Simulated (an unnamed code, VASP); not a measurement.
SnS2 (Berndtite-2T): VASP beside the unnamed code

INCAR

```
SYSTEM = SnS2
PREC     = Accurate       ! precision mode
ENCUT    = 520            ! plane-wave cutoff, eV
EDIFF    = 1E-6           ! SCF threshold, eV
ISMEAR   = 0              ! smearing method
SIGMA    = 0.013000000000000001 ! smearing width, eV
LREAL    = .FALSE.        ! projectors in reciprocal space
LASPH    = .TRUE.         ! aspherical terms in the spheres
NELM     = 80             ! most SCF steps
ALGO     = Normal         ! electronic algorithm
ISIF     = 2              ! what is computed and relaxed
LWAVE    = .FALSE.        ! write WAVECAR
LCHARG   = .FALSE.        ! write CHGCAR
GGA      = PE             ! functional
NBANDS   = 20             ! bands
```

The input KPOINTS:

```
regular mesh
0
G
  8 8 5
  0 0 0
```

Contents of POSCAR:

```
SnS2
1.0
    3.6390000000      0.0000000000      0.0000000000
   -1.8195000000      3.1514664444      0.0000000000
    0.0000000000      0.0000000000      5.8680000000
Sn S
1 2
Direct
    0.0000000000      0.0000000000      0.0000000000
    0.6666666667      0.3333333333      0.7500000000
    0.3333333333      0.6666666667      0.2500000000
```

Contents of input.yaml:

```yaml
crystal:
  lattice:
    - [3.639, 0.0, 0.0]
    - [-1.8195, 3.1514664444, 0.0]
    - [0.0, 0.0, 5.868]
  atoms:
    - { symbol: Sn, position: [0.0, 0.0, 0.0] }
    - { symbol: S, position: [0.6666666667, 0.3333333333, 0.75] }
    - { symbol: S, position: [0.3333333333, 0.6666666667, 0.25] }
hamiltonian:
  xc: pbe
  pseudopotentials: { kind: paw }
kpoints:
  mp_grid: { grid: [8, 8, 5] }
scf:
  occupations: { method: gaussian, width: 0.013 }
output:
  forces: true
  stress: true
  eigenvalues: true
  write_density: true
  write_potential: true
  elf: true
  volumetric_format: npy
```

Alike in both runs: task single point; functional PBE; k mesh 8 × 8 × 5; occupations gaussian, width 0.013 eV; no spin polarisation.

```csv
,VASP,unnamed code
version,VASP 6.6.1,unnamed code
potentials or method,"VASP PAW PBE potentials, release 64 (Sn_d, S)",unnamed-code PAW
plane-wave cutoff (eV),520,420
valence electrons in the cell,26,26
```

```tsv
	VASP	unnamed code	unnamed code less VASP
gap on the k mesh at the Fermi level (eV)	1.48	1.46	-0.013
least direct gap on the mesh (eV)	1.95	1.95	0.000
pressure (GPa)	4.2	4.3	+0.11
largest component of the traceless stress (GPa)	0.23	0.26	+0.028
rms of the force components (eV/Å)	0.113	0.117	+0.0037
```

Atom by atom the forces differ by 0.004 eV/Å (rms over components). With one functional, cell and mesh, what is left measures potentials, basis and numerics.

Caveats: spin-orbit coupling is left out, which moves the levels of the heavy elements; this functional lacks dispersion, which binds the layers, so the pressure and a relaxed spacing across them are unreliable; an odd mesh through Γ misses points on the zone boundary, where band edges often lie (VASP); odd divisions of the mesh miss points on the zone boundary, where band edges often lie, so the gap on the mesh can be too wide (unnamed code).

Cost of the runs:

|  | VASP | unnamed code |
| --- | --- | --- |
| wall time | not given | 4.7 s |
| run on | 1 core | 2 threads |
| processor | Intel Xeon Platinum 8259CL (Skylake/Cascade Lake) | Intel Xeon at 2.5 GHz (Skylake/Cascade Lake) |
| launch command | `mpirun -np 1 vasp_std > vasp.out` | `dft run input.yaml --threads 2 --pin off --max-ram 5632MiB --backend cpu --events-out ev --progress --plain --runs-dir out` |

Each run was timed once on a host shared with other jobs, which can slow it. A time includes anything else that the run computed. The unnamed code was a development build.
